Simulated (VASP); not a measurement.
TlI:

```xyz
2
Lattice="4.1959 0.0000 0.0000 0.0000 4.1959 0.0000 0.0000 0.0000 4.1959" Properties=species:S:1:pos:R:3 pbc="T T T"
Tl    0.0000    0.0000    0.0000
I     2.0979    2.0979    2.0979
```

```yaml
Program: VASP 6.6.1
Task: relaxation of cell and atoms
Functional: PBEsol
Potentials_or_basis: VASP PAW PBE potentials, release 64 (Tl_d, I)
Cutoff: 600 eV
k_mesh: 6 × 6 × 6
Occupations: gaussian, width 0.02 eV
Spin: no spin polarisation
```

At the start: pressure -0.9 GPa; volume 36.94 Å³/atom.

**Question.** Where does the relaxation end?

**Answer.** Over 3 steps the energy falls by 4.2 meV/atom and the volume is 35.43 Å³/atom (-4.1 %); space group Pm-3m (No. 221, to 0.05 Å).

The path:
```csv
step,energy change (eV),largest force (eV/Å),pressure (GPa),volume (Å³)
1,0.0000,0.0000,-0.86,73.87
2,-0.0077,0.0000,-0.28,71.76
3,-0.0085,0.0000,0.00,70.86
```

Final structure:
```cif
data_structure
_symmetry_space_group_name_H-M 'P 1'
_symmetry_Int_Tables_number 1
_cell_length_a 4.1381
_cell_length_b 4.1381
_cell_length_c 4.1381
_cell_angle_alpha 90.000
_cell_angle_beta 90.000
_cell_angle_gamma 90.000
_cell_volume 70.86
loop_
_atom_site_label
_atom_site_type_symbol
_atom_site_fract_x
_atom_site_fract_y
_atom_site_fract_z
_atom_site_occupancy
Tl1 Tl 0.00000 0.00000 0.00000 1
I1 I 0.50000 0.50000 0.50000 1
```

Caveat: the PAW data sets were made with another functional, which shifts forces and pressure a little.

Time and hardware: the PBEsol cell relaxation behind this (2 atoms in its input) took 50 s of wall time on one MPI rank of Intel Xeon Platinum 8488C (Sapphire Rapids). Launch command: `mpirun -np 1 vasp_std > vasp.out`. The host was shared, so the time is rough.
